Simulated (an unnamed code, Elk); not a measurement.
**unnamed-code LAPW against Elk on LaTe**

```
CELL_PARAMETERS angstrom
0.00000 3.21100 3.21100
3.21100 0.00000 3.21100
3.21100 3.21100 0.00000
ATOMIC_POSITIONS crystal
La 0.00000 0.00000 0.00000
Te 0.50000 0.50000 0.50000
```

Atoms are numbered in the order listed.

Conventional cell: a = 6.422 Å, b = 6.422 Å, c = 6.422 Å, α = 90.00°, β = 90.00°, γ = 90.00°. La (atom 1) has 6 Te at 3.21 Å as nearest neighbours. Te (atom 2) is surrounded by 6 La at 3.21 Å.

The cell is COD entry 1537884, as deposited and not checked against the literature; nothing was relaxed.

Spin–orbit coupling is left out, though it moves levels of the heavy atoms by tenths of an eV or more.

Methods: DFT, PBE, all-electron LAPW, scalar-relativistic (unnamed code); DFT, PBE, all-electron APW+lo, Dirac cores, scalar-relativistic bands (Elk 11.2.3 with local patches).

For LAPW: a Γ-centred 10×10×10 k mesh, Fermi–Dirac smearing of 0.08 eV, basis error target 1 meV/atom, no spin polarisation. Elk uses a Γ-centred 8×8×8 k mesh, Fermi–Dirac smearing of 0.0816 eV, R·Kmax = 8 on the mean sphere radius, lmax = 10; local orbitals for empty d or f shells were added to the species files.

Levels are in eV from the Fermi level of each run, named by the unnamed code's filling and matched by band index.

Question: Give the gap or its absence and band levels at some symmetry points as each program finds them.

Answer: Gap: none: with an odd electron count and no spin polarisation the bands can't all be full, a metal in this set-up (spin order or a larger cell could open a gap).
```json
{"quantity": "third level below zero at L (0.500, 0.500, 0.500)", "unnamed code": "-5.277", "Elk": "-5.252", "difference": "+0.025"}
{"quantity": "highest filled level at L (0.500, 0.500, 0.500)", "unnamed code": "-3.929", "Elk": "-3.903", "difference": "+0.026"}
{"quantity": "lowest empty level at L (0.500, 0.500, 0.500)", "unnamed code": "0.780", "Elk": "0.816", "difference": "+0.036"}
{"quantity": "third empty level at L (0.500, 0.500, 0.500)", "unnamed code": "1.139", "Elk": "1.169", "difference": "+0.030"}
{"quantity": "third level below zero at Γ (0.000, 0.000, 0.000)", "unnamed code": "-0.021", "Elk": "-0.001", "difference": "+0.020"}
{"quantity": "lowest empty level at Γ (0.000, 0.000, 0.000)", "unnamed code": "0.642", "Elk": "0.669", "difference": "+0.027"}
{"quantity": "third level below zero at W (0.500, 0.250, 0.750)", "unnamed code": "-4.047", "Elk": "-4.021", "difference": "+0.026"}
{"quantity": "highest filled level at W (0.500, 0.250, 0.750)", "unnamed code": "-3.524", "Elk": "-3.496", "difference": "+0.028"}
{"quantity": "lowest empty level at W (0.500, 0.250, 0.750)", "unnamed code": "0.449", "Elk": "0.479", "difference": "+0.030"}
{"quantity": "third empty level at W (0.500, 0.250, 0.750)", "unnamed code": "1.282", "Elk": "1.317", "difference": "+0.035"}
```

Question: How closely do the listed levels (all under 8 eV) agree, and where least?

Answer: On average within 28 meV; the largest difference is 36 meV, for the lowest empty level at L (0.500, 0.500, 0.500). Mesh, smearing or basis can differ between the runs, so the differences give a measure of numerical error and don't rank the programs.

Wall times with 2 atoms in the input: unnamed code, 23 s on one thread (processor not recorded). Some hosts were shared with other jobs. The unnamed code was a development build.
